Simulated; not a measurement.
# Electric field gradients in W₃N₄

Method: DFT PBE, scalar-relativistic, plane waves, PAW. Plane waves to 420 eV; Γ-centred k mesh 8×8×8; Fermi-Dirac smearing of 0.15 eV. No spin polarisation.

The cell, relaxed at this level:
```
CELL_PARAMETERS angstrom
4.21730 0.00000 0.00000
0.00000 4.21730 0.00000
0.00000 0.00000 4.21730
ATOMIC_POSITIONS crystal
W 0.50000 0.50000 0.00000
W 0.00000 0.50000 0.50000
W 0.50000 0.00000 0.50000
N 0.50000 0.50000 0.50000
N 0.50000 0.00000 0.00000
N 0.00000 0.50000 0.00000
N 0.00000 0.00000 0.50000
```

In a metal these results depend on the k mesh and the smearing. Spin–orbit coupling is left out, which matters for gradients at heavy nuclei.

Problem. Give V_zz (10²¹ V/m²) and the asymmetry η at each distinct site.

Solution.
| atom | V_zz | η |
| --- | --- | --- |
| W (atom 1) | 14.01 | 0.00 |
| N (atom 4) | 0.000 | zero by symmetry |
| N (atom 5) | -0.628 | 0.00 |

Cost: 1 run of about 0.1 core-minutes, on Oxide Virtual Turin-like Processor (Zen 5) (shared hosts).